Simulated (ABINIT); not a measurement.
# InP (F-43m) in ABINIT: notebook

The runs below take InP through equation of state, band structure, with LDA, revPBE, BLYP.

All numbers are computed with ABINIT 10.8.3 (patched build); they aren't measurements. Logs are shortened: lines on timing, memory, paths and dates and some standing lists are left out, and cuts for length are marked. The log counts tension as positive stress, the text compression.

**Measured values to compare with.**

A printed reference work, data compilation reports, for a bulk crystal of InP: band gap 1.4236 eV (direct) at 1.6 K; bulk modulus 71 GPa.

The runs below are set against these values where they give the same quantity.

## 1. The crystal as given

It takes space group F-43m (No. 216, cubic). The conventional cell has a = 5.861 Å, b = 5.861 Å, c = 5.861 Å, α = 90.00°, β = 90.00°, γ = 90.00°. In (site symmetry -43m) has 4 P at 2.54 Å as nearest neighbours. P (site symmetry -43m) is surrounded by 4 In at 2.54 Å.

## 2. Equation of state, LDA

Contents of run.abi:

```
ndtset 7
getwfk -1
scalecart1 3*0.9795861087
scalecart2 3*0.9864848297
scalecart3 3*0.9932883884
scalecart4 3*1.0000000000
scalecart5 3*1.0066227096
scalecart6 3*1.0131594038
scalecart7 3*1.0196128224

pp_dirpath "./"
pseudos "In.hgh, P.hgh"

acell 4.1443528445 4.1443528445 4.1443528445 Angstrom
rprim
     0.0000000000     0.7071067812     0.7071067812
     0.7071067812     0.0000000000     0.7071067812
     0.7071067812     0.7071067812     0.0000000000
ntypat 2
znucl 49 15
natom 2
typat 1 2
xred
     0.0000000000     0.0000000000     0.0000000000
     0.7500000000     0.7500000000     0.7500000000

ecut 24.0

kptopt 1
ngkpt 8 8 8
nshiftk 1
shiftk 0.0 0.0 0.0

ixc 7

nband 8
occopt 3
tsmear 0.00183747

nstep 100
tolvrs 1.0e-10

iomode 3
prtwf 1
prtden 0
prteig 0
prtebands 0
enunit 2
```

Potentials or basis: HGH LDA.

Command:

```
abinit run.abi > log 2>&1
```

run.abo:

```text
.Version 10.8.3 of ABINIT
 DATASET    1 : space group F-4 3 m (#216); Bravais cF (face-center cubic)
================================================================================
 Values of the parameters that define the memory need for DATASET  1.
     intxc =       0    ionmov =       0      iscf =       7    lmnmax =       6
     lnmax =       6     mgfft =      36  mpssoang =       3    mqgrid =    3001
     natom =       2  nloc_mem =       1    nspden =       1   nspinor =       1
    nsppol =       1      nsym =      24    n1xccc =       0    ntypat =       2
    occopt =       3   xclevel =       1
       mpw =        1812          nfft =       46656          nkpt =          29
================================================================================
================================================================================
[... 61 lines left out ...]
 DATASET    7 : space group F-4 3 m (#216); Bravais cF (face-center cubic)
================================================================================
 Values of the parameters that define the memory need for DATASET  7.
     intxc =       0    ionmov =       0      iscf =       7    lmnmax =       6
     lnmax =       6     mgfft =      36  mpssoang =       3    mqgrid =    3001
     natom =       2  nloc_mem =       1    nspden =       1   nspinor =       1
    nsppol =       1      nsym =      24    n1xccc =       0    ntypat =       2
    occopt =       3   xclevel =       1
       mpw =        2035          nfft =       46656          nkpt =          29
================================================================================
================================================================================

--------------------------------------------------------------------------------
------------- Echo of variables that govern the present computation ------------
--------------------------------------------------------------------------------
 -outvars: echo values of preprocessed input variables --------
            acell      7.8316918452E+00  7.8316918452E+00  7.8316918452E+00 Bohr
              amu      1.14820000E+02  3.09737620E+01
             ecut      2.40000000E+01 Hartree
           enunit           2
           getwfk          -1
              ixc           7
           jdtset        1    2    3    4    5    6    7
         kptrlatt        8    0    0      0    8    0      0    0    8
          kptrlen1     6.13745323E+01
          kptrlen2     6.18067616E+01
          kptrlen3     6.22330286E+01
          kptrlen4     6.26535348E+01
          kptrlen5     6.30684709E+01
          kptrlen6     6.34780179E+01
          kptrlen7     6.38823474E+01
            natom           2
            nband           8
           ndtset           7
            ngfft          36      36      36
             nkpt          29
            nstep         100
             nsym          24
           ntypat           2
           occopt           3
           prtden           0
        prtebands           0
           prteig           0
            rprim1     0.0000000000E+00  6.9267198023E-01  6.9267198023E-01
                       6.9267198023E-01  0.0000000000E+00  6.9267198023E-01
                       6.9267198023E-01  6.9267198023E-01  0.0000000000E+00
            rprim2     0.0000000000E+00  6.9755011263E-01  6.9755011263E-01
                       6.9755011263E-01  0.0000000000E+00  6.9755011263E-01
                       6.9755011263E-01  6.9755011263E-01  0.0000000000E+00
            rprim3     0.0000000000E+00  7.0236095512E-01  7.0236095512E-01
                       7.0236095512E-01  0.0000000000E+00  7.0236095512E-01
                       7.0236095512E-01  7.0236095512E-01  0.0000000000E+00
            rprim4     0.0000000000E+00  7.0710678120E-01  7.0710678120E-01
                       7.0710678120E-01  0.0000000000E+00  7.0710678120E-01
                       7.0710678120E-01  7.0710678120E-01  0.0000000000E+00
            rprim5     0.0000000000E+00  7.1178974407E-01  7.1178974407E-01
                       7.1178974407E-01  0.0000000000E+00  7.1178974407E-01
                       7.1178974407E-01  7.1178974407E-01  0.0000000000E+00
            rprim6     0.0000000000E+00  7.1641188486E-01  7.1641188486E-01
                       7.1641188486E-01  0.0000000000E+00  7.1641188486E-01
                       7.1641188486E-01  7.1641188486E-01  0.0000000000E+00
            rprim7     0.0000000000E+00  7.2097514092E-01  7.2097514092E-01
                       7.2097514092E-01  0.0000000000E+00  7.2097514092E-01
                       7.2097514092E-01  7.2097514092E-01  0.0000000000E+00
          spgroup         216
           tolvrs      1.00000000E-10
           tsmear      1.83747000E-03 Hartree
            typat      1  2
           xangst1     0.0000000000E+00  0.0000000000E+00  0.0000000000E+00
                       4.3060156374E+00  4.3060156374E+00  4.3060156374E+00
           xangst2     0.0000000000E+00  0.0000000000E+00  0.0000000000E+00
                       4.3363406902E+00  4.3363406902E+00  4.3363406902E+00
           xangst3     0.0000000000E+00  0.0000000000E+00  0.0000000000E+00
                       4.3662474334E+00  4.3662474334E+00  4.3662474334E+00
           xangst4     0.0000000000E+00  0.0000000000E+00  0.0000000000E+00
                       4.3957500000E+00  4.3957500000E+00  4.3957500000E+00
           xangst5     0.0000000000E+00  0.0000000000E+00  0.0000000000E+00
                       4.4248617758E+00  4.4248617758E+00  4.4248617758E+00
           xangst6     0.0000000000E+00  0.0000000000E+00  0.0000000000E+00
                       4.4535954493E+00  4.4535954493E+00  4.4535954493E+00
           xangst7     0.0000000000E+00  0.0000000000E+00  0.0000000000E+00
                       4.4819630641E+00  4.4819630641E+00  4.4819630641E+00
            xcart1     0.0000000000E+00  0.0000000000E+00  0.0000000000E+00
                       8.1371902485E+00  8.1371902485E+00  8.1371902485E+00
            xcart2     0.0000000000E+00  0.0000000000E+00  0.0000000000E+00
                       8.1944962931E+00  8.1944962931E+00  8.1944962931E+00
            xcart3     0.0000000000E+00  0.0000000000E+00  0.0000000000E+00
                       8.2510118470E+00  8.2510118470E+00  8.2510118470E+00
            xcart4     0.0000000000E+00  0.0000000000E+00  0.0000000000E+00
                       8.3067636180E+00  8.3067636180E+00  8.3067636180E+00
            xcart5     0.0000000000E+00  0.0000000000E+00  0.0000000000E+00
                       8.3617769012E+00  8.3617769012E+00  8.3617769012E+00
            xcart6     0.0000000000E+00  0.0000000000E+00  0.0000000000E+00
                       8.4160756748E+00  8.4160756748E+00  8.4160756748E+00
            xcart7     0.0000000000E+00  0.0000000000E+00  0.0000000000E+00
                       8.4696826976E+00  8.4696826976E+00  8.4696826976E+00
             xred      0.0000000000E+00  0.0000000000E+00  0.0000000000E+00
                       7.5000000000E-01  7.5000000000E-01  7.5000000000E-01
            znucl       49.00000   15.00000

================================================================================

 chkinp: Checking input parameters for consistency, jdtset=   1.

 chkinp: Checking input parameters for consistency, jdtset=   2.

 chkinp: Checking input parameters for consistency, jdtset=   3.

 chkinp: Checking input parameters for consistency, jdtset=   4.
[... 22 lines left out ...]
 Real(R)+Recip(G) space primitive vectors, cartesian coordinates (Bohr,Bohr^-1):
 R(1)=  0.0000000  5.4247935  5.4247935  G(1)= -0.0921694  0.0921694  0.0921694
 R(2)=  5.4247935  0.0000000  5.4247935  G(2)=  0.0921694 -0.0921694  0.0921694
 R(3)=  5.4247935  5.4247935  0.0000000  G(3)=  0.0921694  0.0921694 -0.0921694
 Unit cell volume ucvol=  3.1928582E+02 bohr^3
 Angles (23,13,12)=  6.00000000E+01  6.00000000E+01  6.00000000E+01 degrees

 getcut: wavevector=  0.0000  0.0000  0.0000  ngfft=  36  36  36
         ecut(hartree)=     24.000   => boxcut(ratio)=   2.12781

--- Pseudopotential description ------------------------------------------------
- pspini: atom type   1  psp file is ./In.hgh
    3    1    2    0      2001   0.00000      pspcod,pspxc,lmax,lloc,mmax,r2well

 pspatm : COMMENT -
  the projectors are not normalized,
  so that the KB energies are not consistent with
  definition in PRB44, 8503 (1991).
  However, this does not influence the results obtained hereafter.

- pspini: atom type   2  psp file is ./P.hgh
    3    1    1    0      2001   0.00000      pspcod,pspxc,lmax,lloc,mmax,r2well

 pspatm : COMMENT -
  the projectors are not normalized,
  so that the KB energies are not consistent with
  definition in PRB44, 8503 (1991).
  However, this does not influence the results obtained hereafter.

   1.17880320E+02                                ecore*ucvol(ha*bohr**3)
--------------------------------------------------------------------------------

================================================================================

--- !BeginCycle
iteration_state: {dtset: 1, }
solver: {iscf: 7, nstep: 100, nline: 4, wfoptalg: 0, }
tolerances: {tolvrs: 1.00E-10, }
...

     iter   Etot(hartree)      deltaE(h)  residm     vres2
 ETOT  1  -8.6751578044505    -8.675E+00 2.348E-02 1.536E+02
 ETOT  2  -8.7058632350945    -3.071E-02 2.727E-03 9.734E+00
 ETOT  3  -8.7072017957335    -1.339E-03 5.844E-04 1.176E+00
 ETOT  4  -8.7073206244295    -1.188E-04 1.001E-04 1.340E-02
 ETOT  5  -8.7073216743531    -1.050E-06 1.580E-04 8.212E-05
 ETOT  6  -8.7073216812229    -6.870E-09 1.948E-05 7.191E-07
 ETOT  7  -8.7073216812838    -6.094E-11 3.726E-05 1.352E-08
 ETOT  8  -8.7073216812850    -1.153E-12 1.300E-05 3.961E-10
 ETOT  9  -8.7073216812850    -7.283E-14 9.324E-06 1.616E-11
[... 1029 lines left out ...]
 Cartesian components of stress tensor (hartree/bohr^3)
  sigma(1 1)=  2.42397914E-04  sigma(3 2)=  0.00000000E+00
  sigma(2 2)=  2.42397914E-04  sigma(3 1)=  0.00000000E+00
  sigma(3 3)=  2.42397914E-04  sigma(2 1)=  0.00000000E+00

-Cartesian components of stress tensor (GPa)         [Pressure= -7.1316E+00 GPa]
- sigma(1 1)=  7.13159284E+00  sigma(3 2)=  0.00000000E+00
- sigma(2 2)=  7.13159284E+00  sigma(3 1)=  0.00000000E+00
- sigma(3 3)=  7.13159284E+00  sigma(2 1)=  0.00000000E+00

== END DATASET(S) ==============================================================
================================================================================

 -outvars: echo values of variables after computation  --------
            acell      7.8316918452E+00  7.8316918452E+00  7.8316918452E+00 Bohr
           etotal1    -8.7073216813E+00
           etotal2    -8.7070323707E+00
           etotal3    -8.7064292681E+00
           etotal4    -8.7055479803E+00
           etotal5    -8.7044188803E+00
           etotal6    -8.7030706222E+00
           etotal7    -8.7015300481E+00
            fcart1    -0.0000000000E+00 -0.0000000000E+00 -0.0000000000E+00
                      -0.0000000000E+00 -0.0000000000E+00 -0.0000000000E+00
            fcart2    -0.0000000000E+00 -0.0000000000E+00 -0.0000000000E+00
                      -0.0000000000E+00 -0.0000000000E+00 -0.0000000000E+00
            fcart3    -0.0000000000E+00 -0.0000000000E+00 -0.0000000000E+00
                      -0.0000000000E+00 -0.0000000000E+00 -0.0000000000E+00
            fcart4    -0.0000000000E+00 -0.0000000000E+00 -0.0000000000E+00
                      -0.0000000000E+00 -0.0000000000E+00 -0.0000000000E+00
            fcart5    -0.0000000000E+00 -0.0000000000E+00 -0.0000000000E+00
                      -0.0000000000E+00 -0.0000000000E+00 -0.0000000000E+00
            fcart6    -0.0000000000E+00 -0.0000000000E+00 -0.0000000000E+00
                      -0.0000000000E+00 -0.0000000000E+00 -0.0000000000E+00
            fcart7    -0.0000000000E+00 -0.0000000000E+00 -0.0000000000E+00
                      -0.0000000000E+00 -0.0000000000E+00 -0.0000000000E+00
            rprim1     0.0000000000E+00  6.9267198023E-01  6.9267198023E-01
[... 30 lines left out ...]
           strten6     2.1580012018E-04  2.1580012018E-04  2.1580012018E-04
                       0.0000000000E+00  0.0000000000E+00  0.0000000000E+00
           strten7     2.4239791368E-04  2.4239791368E-04  2.4239791368E-04
                       0.0000000000E+00  0.0000000000E+00  0.0000000000E+00
           xangst1     0.0000000000E+00  0.0000000000E+00  0.0000000000E+00
                       4.3060156374E+00  4.3060156374E+00  4.3060156374E+00
           xangst2     0.0000000000E+00  0.0000000000E+00  0.0000000000E+00
                       4.3363406902E+00  4.3363406902E+00  4.3363406902E+00
           xangst3     0.0000000000E+00  0.0000000000E+00  0.0000000000E+00
                       4.3662474334E+00  4.3662474334E+00  4.3662474334E+00
           xangst4     0.0000000000E+00  0.0000000000E+00  0.0000000000E+00
                       4.3957500000E+00  4.3957500000E+00  4.3957500000E+00
           xangst5     0.0000000000E+00  0.0000000000E+00  0.0000000000E+00
                       4.4248617758E+00  4.4248617758E+00  4.4248617758E+00
           xangst6     0.0000000000E+00  0.0000000000E+00  0.0000000000E+00
                       4.4535954493E+00  4.4535954493E+00  4.4535954493E+00
           xangst7     0.0000000000E+00  0.0000000000E+00  0.0000000000E+00
                       4.4819630641E+00  4.4819630641E+00  4.4819630641E+00
             xred      0.0000000000E+00  0.0000000000E+00  0.0000000000E+00
                       7.5000000000E-01  7.5000000000E-01  7.5000000000E-01
 Calculation completed.
```

It took 66 s on 1 thread of Arm Neoverse V1, shared host; peak memory 0.12 GiB.

What came out:

| Item | Value |
| --- | --- |
| Equilibrium volume | 23.49 Å³/atom (rough: see the caveat) |
| Bulk modulus | 74 GPa (rough) |

Energy against volume, from the lowest point:
```
volume (Å³/atom)  energy (meV/atom)
          23.657               0.00
          24.160               3.94
          24.663              12.14
          25.167              24.13
          25.670              39.49
          26.173              57.84
          26.677              78.80
```

Caveat: pressures at fixed basis lie under the slope of the energies; the minimum lies near or beyond the end of the volumes run; HGH potentials are hard and often keep d shells in the core, so these values are rough.

## 3. Band structure, revPBE

Contents of run.abi:

```
ndtset 2

pp_dirpath "./"
pseudos "In.GGA_PBE-JTH.xml, P.GGA_PBE-JTH.xml"

acell 7.83169184 7.83169184 7.83169184
rprim
     0.0000000000     0.7071067812     0.7071067812
     0.7071067812     0.0000000000     0.7071067812
     0.7071067812     0.7071067812     0.0000000000
ntypat 2
znucl 49 15
natom 2
typat 1 2
xcart
     0.0000000000     0.0000000000     0.0000000000
     4.3957500000     4.3957500000     4.3957500000 Angstrom

ecut 544.227725 eV
pawecutdg 40.0

ixc 14

occopt 3
tsmear 0.05 eV

nstep 100

iomode 3
prtwf 0
prteig 0
prtebands 0
enunit 1
prtden1 1

kptopt1 1
ngkpt1 8 8 8
nshiftk1 1
shiftk1 0.0 0.0 0.0
nband1 13
tolvrs1 1.0e-9

iscf2 -2
getden2 1
nband2 17
nbdbuf2 2
tolwfr2 1.0e-12
kptopt2 -9
ndivsm2 5
prteig2 1
kptbounds2
     0.0000000000     0.0000000000     0.0000000000
     0.5000000000     0.0000000000     0.5000000000
     0.5000000000     0.2500000000     0.7500000000
     0.3750000000     0.3750000000     0.7500000000
     0.0000000000     0.0000000000     0.0000000000
     0.5000000000     0.5000000000     0.5000000000
     0.6250000000     0.2500000000     0.6250000000
     0.5000000000     0.2500000000     0.7500000000
     0.5000000000     0.5000000000     0.5000000000
     0.3750000000     0.3750000000     0.7500000000
```

Potentials or basis: JTH PAW PBE v2.0.

Command:

```
abinit run.abi > log 2>&1
```

Wall time 53 s (1 thread of Arm Neoverse V1, shared host); peak memory 0.13 GiB.

The run converged. Its results:

| Item | Value |
| --- | --- |
| Free energy | -1759.4804 eV |
| Band gap on the k mesh | 0.79 eV, direct |
| Valence electrons inside the program's atomic spheres | In 11.24; P 1.58 |

Levels at the corners of the path, in eV from the valence-band top:
```tsv
point	band 5	band 6	band 7	band 8	band 9	band 10	band 11	band 12	band 13	band 14
Γ	-14.06	-11.51	0.00	0.00	0.00	0.79	4.11	4.11	4.11	8.74
X	-14.02	-9.14	-5.73	-2.32	-2.32	1.85	2.33	9.31	9.62	9.62
W	-14.04	-9.06	-5.58	-2.93	-2.89	4.36	4.40	5.62	6.28	10.26
K	-14.04	-9.15	-5.58	-3.28	-1.94	2.43	4.43	7.53	7.61	8.34
Γ	-14.06	-11.51	0.00	0.00	0.00	0.79	4.11	4.11	4.11	8.74
L	-14.05	-9.79	-5.70	-0.97	-0.97	1.57	4.84	4.84	7.22	9.60
U	-14.04	-9.15	-5.58	-3.28	-1.94	2.43	4.43	7.53	7.61	8.34
W	-14.04	-9.06	-5.58	-2.93	-2.89	4.36	4.40	5.62	6.28	10.26
L	-14.05	-9.79	-5.70	-0.97	-0.97	1.57	4.84	4.84	7.22	9.60
K	-14.04	-9.15	-5.58	-3.28	-1.94	2.43	4.43	7.53	7.61	8.34
```

Caveat: the cutoff is too short for stress, so the log's stress isn't used; the PAW data sets were made with another functional, which shifts forces and pressure a little; spin-orbit coupling is left out, which moves the levels of the heavy elements.

(Continued in part 2 of 2.)
